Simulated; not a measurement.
Density of states of ZrO$_{2}$ (P2_1/c, a = 5.154 Å, b = 5.226 Å, c = 5.332 Å, α = 90.00°, β = 99.41°, γ = 90.00°), in states per eV and primitive cell, averaged over bins of 0.5 eV. The calculation used an electronic-structure code, DFT r2SCAN, scalar-relativistic, plane waves, PAW.

Settings: cutoff 500 eV, Γ-centred mesh 6×6×6 on the computed 12-atom cell, Gaussian smearing of 0.02 eV; no spin polarisation.

The cell is relaxed at this level. The states (both spins) are summed by tetrahedra on a 9×9×9 mesh at the self-consistent density. Energies are bin centres; the table starts no lower than −8 eV and ends at 6 eV, or lower where the solved bands end.

The gap is 4.16 eV at this level, with the zero inside it.

| E − E_F (eV) | total | O 2p | Zr 4d | O 2s | Zr 5s |
| --- | --- | --- | --- | --- | --- |
| -6.90 | 3.37 | 2.31 | 0.85 | 0.01 | 0.14 |
| -6.40 | 12.18 | 8.46 | 3.23 | 0.06 | 0.23 |
| -5.90 | 10.01 | 7.21 | 2.39 | 0.06 | 0.16 |
| -5.40 | 9.13 | 6.96 | 1.73 | 0.08 | 0.16 |
| -4.90 | 8.81 | 7.06 | 1.29 | 0.10 | 0.15 |
| -4.40 | 9.64 | 7.97 | 1.24 | 0.09 | 0.15 |
| -3.90 | 11.32 | 9.62 | 1.25 | 0.09 | 0.12 |
| -3.40 | 12.71 | 11.31 | 0.99 | 0.06 | 0.08 |
| -2.90 | 13.24 | 12.22 | 0.65 | 0.04 | 0.04 |
| -2.40 | 5.43 | 5.16 | 0.16 | 0.01 | 0.01 |
| -1.90 | 0.17 | 0.17 | 0.00 | 0.00 | 0.00 |
| -1.40 | 0.00 | 0.00 | 0.00 | 0.00 | 0.00 |
| -0.90 | 0.00 | 0.00 | 0.00 | 0.00 | 0.00 |
| -0.40 | 0.00 | 0.00 | 0.00 | 0.00 | 0.00 |
| 0.10 | 0.00 | 0.00 | 0.00 | 0.00 | 0.00 |
| 0.60 | 0.00 | 0.00 | 0.00 | 0.00 | 0.00 |
| 1.10 | 0.00 | 0.00 | 0.00 | 0.00 | 0.00 |
| 1.60 | 0.00 | 0.00 | 0.00 | 0.00 | 0.00 |
| 2.10 | 0.88 | 0.09 | 0.76 | 0.00 | 0.01 |
| 2.60 | 6.20 | 0.65 | 5.32 | 0.05 | 0.08 |
| 3.10 | 8.61 | 0.85 | 7.38 | 0.10 | 0.09 |
| 3.60 | 8.31 | 1.02 | 6.88 | 0.15 | 0.06 |
| 4.10 | 9.01 | 1.11 | 7.26 | 0.29 | 0.09 |
| 4.60 | 7.16 | 0.97 | 5.52 | 0.35 | 0.07 |
| 5.10 | 6.24 | 1.04 | 4.52 | 0.31 | 0.11 |
| 5.60 | 8.14 | 1.07 | 5.64 | 0.77 | 0.26 |

The columns after the total are the main Löwdin projections on the occupied valence shells of the potentials; 2 others are left out. The rest of the total lies in those, in shells that are empty in the free atom, which aren't projected, and between the atoms.

Cost: 1 run of about 6.9 core-minutes, on Arm Neoverse V2 (shared hosts).